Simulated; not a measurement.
**Structure relaxation of ZnGeAs2**

All numbers below come from DFT PBE, scalar-relativistic, plane waves, PAW.

The start is a database structure of ZnGeAs2, space group I-42d (No. 122).

The final relaxation ran on this input, with the default PAW datasets:

```yaml
crystal:
  lattice:
    - [-2.87488371, 2.87488371, 5.6776648339]
    - [2.87488371, -2.87488371, 5.6776648339]
    - [2.87488371, 2.87488371, -5.6776648339]
  atoms:
    - { symbol: Zn, position: [0.0, 0.0, 0.0] }
    - { symbol: Zn, position: [0.75, 0.25, 0.5] }
    - { symbol: Ge, position: [0.5, 0.5, 0.0] }
    - { symbol: Ge, position: [0.25, 0.75, 0.5] }
    - { symbol: As, position: [0.375, 0.3755808545, 0.5005808545] }
    - { symbol: As, position: [0.6244191455, 0.125, 0.9994191455] }
    - { symbol: As, position: [0.875, 0.8744191455, 0.4994191455] }
    - { symbol: As, position: [0.1255808545, 0.625, 0.0005808545] }
basis:
  ecutwfc: 420
kpoints:
  mp_grid: { grid: [10, 10, 10] }
hamiltonian:
  xc: pbe
scf:
  occupations: { method: gaussian, width: 0.01 }
output:
  forces: true
  stress: true
  eigenvalues: true
relax:
  adjacent_minimum: "off"
  f_tol: 0.01
  max_steps: 80
  cell: { stress_tol: 0.05 }
```

Launched as:

```bash
dft run input.yaml --threads 1 --pin off --max-ram 2560MiB --backend cpu --events-out ev --progress --plain --runs-dir out
```

It took 6 min on 1 thread of Arm Neoverse V2 (shared host), peak memory 1.1 GiB.

The program printed at the end:

```
SCF converged after 5 iterations
Free energy (F): -34653.909441 eV
Harris-Foulkes:  -34653.909441 eV  (|F-HF|=2.91e-11)
Internal energy: -34653.909441 eV  (E = F + TS)
E sigma→0 (E₀):  -34653.909441 eV
Fermi energy:    7.761065 eV
--- Per-component energies (eV) ---
  E_band       = -1353.038683
  E_kinetic    = 893.893895
  E_local      = -16372.196430  (includes V_loc(G=0)·N_el)
  E_nonlocal   = -621.505028
  E_hartree    = 7890.174348
  E_xc         = -741.000742
  E_vxc        = -548.215840  (∫ρ·V_xc dr)
  E_paw        = -15032.785543  (= ΣΔE_a)
  E_vpaw       = -485.364447  (= ΣTr[D̂ρ^β])
  E_aug_tail   = -0.000100  (compensation charges beyond the density's cutoff)
  E_ewald      = -10670.489841
  E_smearing   =  0.000000  (= −TS)
  E_closure    =  0.000000  (closes the sum)
  Σ components = -34653.909441   (vs F -34653.909441, Δ=0.00e0)
--- Forces (eV/Å), atoms counted from 1 ---
  atom   1  Zn     0.00000000     0.00000000     0.00000000
  atom   2  Zn     0.00000000     0.00000000     0.00000000
  atom   3  Ge     0.00000000     0.00000000     0.00000000
  atom   4  Ge     0.00000000     0.00000000     0.00000000
  atom   5  As    -0.00349243     0.00000000     0.00000000
  atom   6  As     0.00000000     0.00349243     0.00000000
  atom   7  As     0.00349243     0.00000000     0.00000000
  atom   8  As     0.00000000    -0.00349243     0.00000000
  max |Σ_I F_I| component: 2.08e-17 eV/Å
--- Stress (GPa, compression-positive) ---
       -0.014109       0.000000       0.000000
        0.000000      -0.014109       0.000000
        0.000000       0.000000       0.003754
  P = ⅓ Tr σ = -0.0082 GPa (-0.082 kbar)
--- Relaxed structure (2 steps of the walk, 2 accepted, 1 SCFs on fresh bases) ---
  F+E_penalty+E_count = -34653.90944082 eV   max|allowed force component| = 3.492e-3 eV/Å   (the final SCF, on the basis selected at the relaxed cell)
  cell:  # Å, volume = 187.7274 Å³
    - [-2.874658, 2.874658, 5.679304]
    - [2.874658, -2.874658, 5.679304]
    - [2.874658, 2.874658, -5.679304]
  atoms:
    - { symbol: Zn, position: [0.000000, 0.000000, 0.000000] }
    - { symbol: Zn, position: [0.750000, 0.25, 0.500000] }
    - { symbol: Ge, position: [0.500000, 0.500000, 0.000000] }
    - { symbol: Ge, position: [0.25, 0.750000, 0.500000] }
    - { symbol: As, position: [0.375000, 0.375140, 0.500140] }
    - { symbol: As, position: [0.624860, 0.125, 0.999860] }
    - { symbol: As, position: [0.875000, 0.874860, 0.499860] }
    - { symbol: As, position: [0.125140, 0.625, 0.000140] }
```

Total energies depend on the potentials used, so only differences within one code and one set of settings carry meaning.

The result has space group I-42d (No. 122). Zn is coordinated by 4 As at 2.48 Å; around Ge lie 4 As at 2.48 Å; around As lie 2 Ge at 2.48 Å and 2 Zn at 2.48 Å.

Against the elements it lies at -0.168 eV/atom. Energies over the elements count from the elements' standard structures at the same level, with no empirical corrections.

A structure relaxed within its symmetry needn't be a true minimum.